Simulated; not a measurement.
# ZrSnTe at several levels of theory

One geometry, relaxed with PBE, and single points on it; plane waves with PAW potentials, scalar-relativistic unless the row names spin-orbit coupling. No spin polarisation. Meshes are on the primitive cell of 6 atoms. Gaps are the least over mesh and band path; pressure is positive in compression. Smearing is Gaussian, 0.10 eV.

```cif
data_structure
_symmetry_space_group_name_H-M 'P4/nmm:1'
_symmetry_Int_Tables_number 129
_cell_length_a 4.1039
_cell_length_b 4.1039
_cell_length_c 8.8001
_cell_angle_alpha 90.000
_cell_angle_beta 90.000
_cell_angle_gamma 90.000
_cell_volume 148.21
loop_
_atom_site_label
_atom_site_type_symbol
_atom_site_symmetry_multiplicity
_atom_site_Wyckoff_symbol
_atom_site_fract_x
_atom_site_fract_y
_atom_site_fract_z
_atom_site_occupancy
Zr1 Zr 2 c 0.50000 0.00000 0.26431 1
Sn1 Sn 2 a 0.00000 0.00000 0.00000 1
Te1 Te 2 c 0.50000 0.00000 0.61896 1
```

```csv
level,cutoff (eV),k mesh,gap (eV),pressure (GPa),rough cost with bands (core-min)
PBE,420,10×10×4,0,0.0,1.4
```

What do r2SCAN, PBE with spin-orbit coupling, PBEsol give on the same cell?

```
                       level cutoff (eV) k mesh gap (eV) pressure (GPa) rough cost with bands (core-min)
                      r2SCAN          500  10×10×4         0            -0.6                                 2
PBE with spin-orbit coupling          420  10×10×4         0             0.0                                 4
                      PBEsol          420  10×10×4         0            -3.7                               1.4
```

Spin-orbit coupling is left out except in a row that names it, which matters for the bands of heavy elements.

Hardware for the timed runs behind this: one thread of Intel Xeon 6975P-C (Granite Rapids). The hosts were shared with other jobs. The program was a development build.
